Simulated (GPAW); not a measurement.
# YN (F-43m) in GPAW: settings compared

The runs below take YN through single point, with PBE, PBE+U.

Program: GPAW 26.7.0. These are calculated values, not measurements. Logs are shortened: lines on timing, memory, paths and dates and some standing lists are left out, and cuts for length are marked. The log counts tension as positive stress, the text compression.

### 1 Starting point

The structure is cubic, space group F-43m (No. 216). Conventional cell: a = 5.296 Å, b = 5.296 Å, c = 5.296 Å, α = 90.00°, β = 90.00°, γ = 90.00°. Y (site symmetry -43m) has 4 N at 2.29 Å as nearest neighbours. Around N (site symmetry -43m) lie 4 Y at 2.29 Å.

The cell comes from a database or a generator and needn't be the stable form of this composition.

### 2 Single point, PBE

run.py

```python
from ase.dft.bandgap import bandgap
from ase.io import write
from ase.spacegroup import crystal
from ase.units import GPa
from gpaw import GPAW, PW

# Y 4a
# N 4d
atoms = crystal(['Y', 'N'],
                basis=[[0.0, 0.0, 0.0],
                       [0.25, 0.25, 0.75]],
                spacegroup=216, setting=1,  # F-43m
                cellpar=[5.295986, 5.295986, 5.295986, 90.0, 90.0, 90.0],
                primitive_cell=True)

calc = GPAW(mode=PW(600),
            xc='PBE',
            kpts={'size': (7, 7, 7), 'gamma': True},
            occupations={'name': 'fermi-dirac', 'width': 0.05},
            nbands=18,
            maxiter=120,
            txt='gpaw.txt')
atoms.calc = calc
energy = atoms.get_potential_energy()
forces = atoms.get_forces()
stress = atoms.get_stress()
calc.write('gs.gpw')
write('result.traj', atoms)
print(f'Energy: {energy:.6f} eV')
print('Forces (eV/A):')
print(forces.round(4))
print('Stress (GPa):', (stress / GPa).round(3))
print('Fermi level:', round(calc.get_fermi_level(), 4), 'eV')
print(f'Gap: {bandgap(calc)[0]:.4f} eV, direct: {bandgap(calc, direct=True)[0]:.4f} eV')
```

Potentials or basis: GPAW PAW data sets (gpaw-data 1.2.1), pw.

On the command line:

```
$ OMP_NUM_THREADS=1 python run.py
```

gpaw.txt:

```text
__  _  _
 | _ |_)|_||  |
 |__||  | ||/\| - 26.7.0

Input parameters:
  mode=PW(ecut=600.0),
  kpts=MonkhorstPack(size=(7, 7, 7), gamma=True),
  maxiter=120,
  nbands=18,
  occupations=Occupations(name='fermi-dirac', width=0.05),
  xc=XC(name='PBE')

Diagonalizing LCAO Hamiltonian
Converting LCAO to pw mode

                    N

       Y

Atoms  # Å, Bohr magnetons
|   | symbol |        x |        y |        z |    initial magnetic moments |
|---|--------|----------|----------|----------|-----------------------------|
| 0 |      Y | 0.000000 | 0.000000 | 0.000000 | ( 0.0000,  0.0000,  0.0000) |
| 1 |      N | 3.971990 | 3.971990 | 3.971990 | ( 0.0000,  0.0000,  0.0000) |

Unit cell  # Å
| periodic |        x |        y |        z |  lengths |    angles |
|----------|----------|----------|----------|----------|-----------|
|      yes | 0.000000 | 2.647993 | 2.647993 | 3.744828 | 60.000000 |
|      yes | 2.647993 | 0.000000 | 2.647993 | 3.744828 | 60.000000 |
|      yes | 2.647993 | 2.647993 | 0.000000 | 3.744828 | 60.000000 |

Number of symmetries: 24
Symmetry operations  # r_c * U_cc + t_c -> r_c
|    | kind |            matrix            |
|----|------|------------------------------|
|  0 |  E   |  1, 0, 0,  0, 1, 0,  0, 0, 1 |
|  1 |  σ   |  1, 0, 0,  0, 0, 1,  0, 1, 0 |
|  2 |  σ   |  1, 0,-1,  0, 1,-1,  0, 0,-1 |
|  3 |  C3  |  1, 0,-1,  0, 0,-1,  0, 1,-1 |
|  4 |  C3  |  1,-1, 0,  0,-1, 1,  0,-1, 0 |
|  5 |  σ   |  1,-1, 0,  0,-1, 0,  0,-1, 1 |
|  6 |  σ   |  0, 1, 0,  1, 0, 0,  0, 0, 1 |
|  7 |  C3  |  0, 1, 0,  0, 0, 1,  1, 0, 0 |
|  8 |  C2  |  0, 1,-1,  1, 0,-1,  0, 0,-1 |
|  9 |  S4  |  0, 1,-1,  0, 0,-1,  1, 0,-1 |
| 10 |  C3  |  0, 0, 1,  1, 0, 0,  0, 1, 0 |
| 11 |  σ   |  0, 0, 1,  0, 1, 0,  1, 0, 0 |
| 12 |  S4  |  0, 0,-1,  1, 0,-1,  0, 1,-1 |
| 13 |  C3  |  0, 0,-1,  0, 1,-1,  1, 0,-1 |
| 14 |  S4  |  0,-1, 1,  1,-1, 0,  0,-1, 0 |
| 15 |  C2  |  0,-1, 1,  0,-1, 0,  1,-1, 0 |
| 16 |  C3  |  0,-1, 0,  1,-1, 0,  0,-1, 1 |
| 17 |  S4  |  0,-1, 0,  0,-1, 1,  1,-1, 0 |
| 18 |  S4  | -1, 1, 0, -1, 0, 1, -1, 0, 0 |
| 19 |  C3  | -1, 1, 0, -1, 0, 0, -1, 0, 1 |
| 20 |  C3  | -1, 0, 1, -1, 1, 0, -1, 0, 0 |
| 21 |  S4  | -1, 0, 1, -1, 0, 0, -1, 1, 0 |
| 22 |  σ   | -1, 0, 0, -1, 1, 0, -1, 0, 1 |
| 23 |  C2  | -1, 0, 0, -1, 0, 1, -1, 1, 0 |

BZ-sampling:
  Number of BZ points: 343
  Number of IBZ points: 20

  Monkhorst-Pack size: [7, 7, 7]
  Monkhorst-Pack shift: [0, 0, 0]

K-points  # in reciprocal-cell coordinates
|     |                                coordinates |     weight |
|-----|--------------------------------------------|------------|
|   0 | (  0.00000000,   0.00000000,   0.00000000) | 0.00291545 |
|   1 | (  0.14285714,   0.14285714,   0.00000000) | 0.01749271 |
|   2 | (  0.14285714,   0.14285714,   0.14285714) | 0.02332362 |
|   3 | (  0.28571429,   0.14285714,   0.14285714) | 0.03498542 |
|   4 | (  0.28571429,   0.28571429,   0.00000000) | 0.01749271 |
|   5 | (  0.28571429,   0.28571429,   0.14285714) | 0.06997085 |
|   6 | (  0.28571429,   0.28571429,   0.28571429) | 0.02332362 |
|   7 | (  0.42857143,  -0.28571429,  -0.28571429) | 0.03498542 |
|   8 | (  0.42857143,   0.28571429,  -0.42857143) | 0.13994169 |
|   9 | (  0.42857143,   0.28571429,  -0.28571429) | 0.06997085 |
| ... |                                            |            |
|  19 | (  0.42857143,   0.42857143,   0.42857143) | 0.02332362 |

Plane wave coefficients: 1259
Cutoff: 600.0 eV

Spin-components: 1 (collinear spins)
Bands:           18
Projectors:      11
Spin-degeneracy: 2
Datatype:        complex128

Parallelization:
  kpt:    1
  domain: 1
  band:   1

Density:
  Valence electrons: 16.0
  Components: 1
  Grid points: [24 24 24]
  Charge: 0.0  # |e|

Potential:
  Grid points: [24 24 24]

species:
  Y:
    name:    Yttrium
    Z:       39.0
    valence: 11
    core:    28
    charge:  0.0  # [|e|]
    compensation charges:
      type: gauss
      rc: 0.40  # [Å]
      lmax: 2
    cutoffs:
      filter: 2.39  # [Å]
      core: 1.70  # [Å]
    projectors
    | kind |    occ | energy [eV] | rcut [Å] |
    |------|--------|-------------|----------|
    |   4s |  2.000 |     -47.973 |    1.328 |
    |   5s |  2.000 |      -4.101 |    1.328 |
    |   4p |  6.000 |     -27.921 |    1.318 |
    |   5p |  0.000 |      -1.441 |    1.318 |
    |   4d |  1.000 |      -2.517 |    1.286 |
    |    d |        |      24.695 |    1.286 |

    Using partial waves for Y as LCAO basis

  N:
    name:    Nitrogen
    Z:       7.0
    valence: 5
    core:    2
    charge:  0.0  # [|e|]
    compensation charges:
      type: gauss
      rc: 0.18  # [Å]
      lmax: 2
    cutoffs:
      filter: 1.11  # [Å]
      core: 0.96  # [Å]
    projectors
    | kind |    occ | energy [eV] | rcut [Å] |
    |------|--------|-------------|----------|
    |   2s |  2.000 |     -18.583 |    0.603 |
    |   2p |  3.000 |      -7.089 |    0.529 |
    |    s |        |       8.629 |    0.603 |
    |    p |        |      20.123 |    0.529 |
    |    d |        |       0.000 |    0.577 |

    Using partial waves for N as LCAO basis

Reference energy: -93573.105437  # eV

eigensolver:
  PPCG
  Converge bands: occupied
  niter=2

density mixing:
  MSR1-Mixer
  Pratt-step length: 0.05
  Maximum mixing coefficient: 0.75
  Old densities: 10
  SVD Regularization: 0.005
  Good broyden scale: 1.0
  Trust region scale: 1.0
  Backstep threshold: 4.0
  History deletion threshold: 6.0
  Fourier metric: weight=20.0, sigma=0.015

occupation numbers:
  Fermi-Dirac:
    width: 0.0500  # eV

poisson solver:
  ecut: 4800.0  # eV

xc functional:
  name: PBE with 2 nearest neighbor stencil

convergence criteria:
- Maximum [total energy] change in last 3 cyles: 0.0005 eV / valence electron
- Maximum integral of absolute [dens]ity change: 0.0001 electrons / valence electron
- Maximum integral of absolute [eigenst]ate change: 4e-08 eV^2 / valence electron
maximum number of iterations: 120

SCF iterations
|iter     | |      energy | eigst |  dens |
|---------|-|-------------|-------|-------|
|iter:   1| |  -18.978268 | -0.19 |       |
|iter:   2| |  -17.976263 | -1.94 | -0.73 |
|iter:   3| |  -15.944520 | -0.99 | -0.80 |
|iter:   4| |  -15.919482 | -2.68 | -1.38 |
|iter:   5| |  -15.919216 | -3.10 | -1.58 |
|iter:   6| |  -15.918849c| -4.81 | -2.59 |
|iter:   7| |  -15.918906c| -5.56 | -3.01 |
|iter:   8| |  -15.918907c| -7.21 | -3.81 |
|iter:   9| |  -15.918907c| -7.75c| -4.69c|

Converged in 9 steps
Energy contributions relative to reference atoms: (reference = -93573.105437)

Energy contributions:
  Kinetic:          10.828758
  Coulomb:         -11.261586
  Zero:             -0.257598
  External:          0.000000
  Xc:              -15.228481
  Entropy:          -0.000000
  Spinorbit:         0.000000
  ----------------------------
  Free energy:     -15.918907
  Extrapolated:    -15.918907

dipole moment: (-19.220925, -19.220925, -19.220925)  # |e|*Ang

Fermi level: 6.471
Eigenvalues  # (at kpt = [0.000, 0.000, 0.000])
| band index |      eig [eV] | occ [0-2] |
|------------|---------------|-----------|
|          0 |       -34.900 |     2.000 |
|          1 |       -14.796 |     2.000 |
|          2 |       -14.796 |     2.000 |
|          3 |       -14.796 |     2.000 |
|          4 |        -6.375 |     2.000 |
|          5 |         3.962 |     2.000 |
|          6 |         3.962 |     2.000 |
|          7 |         3.962 |     2.000 |
|          8 |         7.469 |     0.000 |
|          9 |        10.864 |     0.000 |
|         10 |        10.864 |     0.000 |
|         11 |        13.936 |     0.000 |
|         12 |        13.936 |     0.000 |
|         13 |        13.936 |     0.000 |
|         14 |        19.977 |     0.000 |
|         15 |        19.977 |     0.000 |
|        ... |               |           |
|         17 |        20.368 |     0.000 |

Gap: 2.122 eV
Transition (v -> c):
  (s=0, k=9, n=7, [0.43, 0.29, -0.29]) -> (s=0, k=0, n=8, [0.00, 0.00, 0.00])
Direct/indirect transitions are different
Direct gap: 2.378 eV
Transition at: (s=0, k=15, n=7, [0.43, 0.43, -0.14])

Forces  # eV/Ang
|       x |        y |       z |
|---------|----------|---------|
| 0.00000 | -0.00000 | 0.00000 |  # Y    0
| 0.00000 |  0.00000 | 0.00000 |  # N    1

Stress tensor  # eV/Ang^3
|         x |         y |         z |
|-----------|-----------|-----------|
|  0.033100 |  0.000000 | -0.000000 |
|  0.000000 |  0.033100 | -0.000000 |
| -0.000000 | -0.000000 |  0.033100 |

# Writing to gs.gpw (mode='')
```

Wall time 8.2 s (1 thread of INTEL XEON PLATINUM 8581C at 2.30GHz (Emerald Rapids), shared host); peak memory 0.16 GiB.

Results:

```yaml
Free_energy: -15.9189 eV
Pressure: -5.3 GPa
Band_gap_on_the_k_mesh: 2.12 eV, indirect (least direct gap 2.38 eV)
```

Caveat: the cutoff is short for stress and forces, so pressures can be off by a GPa or more; an odd mesh through Γ misses points on the zone boundary, where band edges often lie.

### 3 Single point, PBE+U

run.py

```python
import spglib
from ase import Atoms
from ase.dft.bandgap import bandgap
from ase.io import read, write
from ase.units import GPa
from gpaw import GPAW, PW

atoms = read('YN.cif')
cell, positions, numbers = spglib.find_primitive(
    (atoms.cell[:], atoms.get_scaled_positions(), atoms.numbers), symprec=1e-4)
atoms = Atoms(numbers, cell=cell, scaled_positions=positions, pbc=True)

calc = GPAW(mode=PW(650),
            xc='PBE',
            kpts={'size': (7, 7, 7), 'gamma': True},
            occupations={'name': 'fermi-dirac', 'width': 0.05},
            setups={'Y': ':d,5.3'},
            nbands=18,
            maxiter=120,
            txt='gpaw.txt')
atoms.calc = calc
energy = atoms.get_potential_energy()
forces = atoms.get_forces()
stress = atoms.get_stress()
calc.write('gs.gpw')
write('result.traj', atoms)
print(f'Energy: {energy:.6f} eV')
print('Forces (eV/A):')
print(forces.round(4))
print('Stress (GPa):', (stress / GPa).round(3))
print('Fermi level:', round(calc.get_fermi_level(), 4), 'eV')
print(f'Gap: {bandgap(calc)[0]:.4f} eV, direct: {bandgap(calc, direct=True)[0]:.4f} eV')
```

YN.cif

```cif
data_YN
_cell_length_a 5.29598600
_cell_length_b 5.29598600
_cell_length_c 5.29598600
_cell_angle_alpha 90.00000000
_cell_angle_beta 90.00000000
_cell_angle_gamma 90.00000000
_space_group_name_H-M_alt 'F-43m'
_space_group_name_Hall 'F -4 2 3'
_space_group_IT_number 216
loop_
_space_group_symop_operation_xyz
'x,y,z'
'y,-x,-z'
'-x,-y,z'
'-y,x,-z'
'x,-y,-z'
'y,x,z'
'-x,y,-z'
'-y,-x,z'
'z,x,y'
'-z,y,-x'
'z,-x,-y'
'-z,-y,x'
'-z,x,-y'
'z,y,x'
'-z,-x,y'
'z,-y,-x'
'y,z,x'
'-x,-z,y'
'-y,z,-x'
'x,-z,-y'
'-y,-z,x'
'x,z,y'
'y,-z,-x'
'-x,z,-y'
'x,y+1/2,z+1/2'
'y,-x+1/2,-z+1/2'
'-x,-y+1/2,z+1/2'
'-y,x+1/2,-z+1/2'
'x,-y+1/2,-z+1/2'
'y,x+1/2,z+1/2'
'-x,y+1/2,-z+1/2'
'-y,-x+1/2,z+1/2'
'z,x+1/2,y+1/2'
'-z,y+1/2,-x+1/2'
'z,-x+1/2,-y+1/2'
'-z,-y+1/2,x+1/2'
'-z,x+1/2,-y+1/2'
'z,y+1/2,x+1/2'
'-z,-x+1/2,y+1/2'
'z,-y+1/2,-x+1/2'
'y,z+1/2,x+1/2'
'-x,-z+1/2,y+1/2'
'-y,z+1/2,-x+1/2'
'x,-z+1/2,-y+1/2'
'-y,-z+1/2,x+1/2'
'x,z+1/2,y+1/2'
'y,-z+1/2,-x+1/2'
'-x,z+1/2,-y+1/2'
'x+1/2,y,z+1/2'
'y+1/2,-x,-z+1/2'
'-x+1/2,-y,z+1/2'
'-y+1/2,x,-z+1/2'
'x+1/2,-y,-z+1/2'
'y+1/2,x,z+1/2'
'-x+1/2,y,-z+1/2'
'-y+1/2,-x,z+1/2'
'z+1/2,x,y+1/2'
'-z+1/2,y,-x+1/2'
'z+1/2,-x,-y+1/2'
'-z+1/2,-y,x+1/2'
'-z+1/2,x,-y+1/2'
'z+1/2,y,x+1/2'
'-z+1/2,-x,y+1/2'
'z+1/2,-y,-x+1/2'
'y+1/2,z,x+1/2'
'-x+1/2,-z,y+1/2'
'-y+1/2,z,-x+1/2'
'x+1/2,-z,-y+1/2'
'-y+1/2,-z,x+1/2'
'x+1/2,z,y+1/2'
'y+1/2,-z,-x+1/2'
'-x+1/2,z,-y+1/2'
'x+1/2,y+1/2,z'
'y+1/2,-x+1/2,-z'
'-x+1/2,-y+1/2,z'
'-y+1/2,x+1/2,-z'
'x+1/2,-y+1/2,-z'
'y+1/2,x+1/2,z'
'-x+1/2,y+1/2,-z'
'-y+1/2,-x+1/2,z'
'z+1/2,x+1/2,y'
'-z+1/2,y+1/2,-x'
'z+1/2,-x+1/2,-y'
'-z+1/2,-y+1/2,x'
'-z+1/2,x+1/2,-y'
'z+1/2,y+1/2,x'
'-z+1/2,-x+1/2,y'
'z+1/2,-y+1/2,-x'
'y+1/2,z+1/2,x'
'-x+1/2,-z+1/2,y'
'-y+1/2,z+1/2,-x'
'x+1/2,-z+1/2,-y'
'-y+1/2,-z+1/2,x'
'x+1/2,z+1/2,y'
'y+1/2,-z+1/2,-x'
'-x+1/2,z+1/2,-y'
loop_
_atom_site_label
_atom_site_type_symbol
_atom_site_symmetry_multiplicity
_atom_site_Wyckoff_symbol
_atom_site_fract_x
_atom_site_fract_y
_atom_site_fract_z
_atom_site_occupancy
Y1 Y 4 a 0.0000000000 0.0000000000 0.0000000000 1
N1 N 4 d 0.2500000000 0.2500000000 0.7500000000 1
```

Potentials or basis: GPAW PAW data sets (gpaw-data 1.2.1), pw.

On the command line:

```
$ OMP_NUM_THREADS=1 python run.py
```

It took 9.9 s on 1 thread of AMD EPYC 7B13 (Zen 3), shared host; peak memory 0.16 GiB.

The run converged. Its results:

```yaml
Free_energy: -13.5183 eV
Pressure: 8.5 GPa
Band_gap_on_the_k_mesh: 1.57 eV, indirect (least direct gap 2.49 eV)
```

Levels at points of the mesh, in eV from the valence-band top:
```csv
k point,band 5,band 6,band 7,band 8,band 9,band 10,band 11,band 12
"(0.00, 0.00, 0.00)",-11.82,-1.03,-1.03,-1.03,1.57,7.51,7.51,9.45
```

Caveat: the cutoff is short for stress and forces, so pressures can be off by a GPa or more; an odd mesh through Γ misses points on the zone boundary, where band edges often lie.
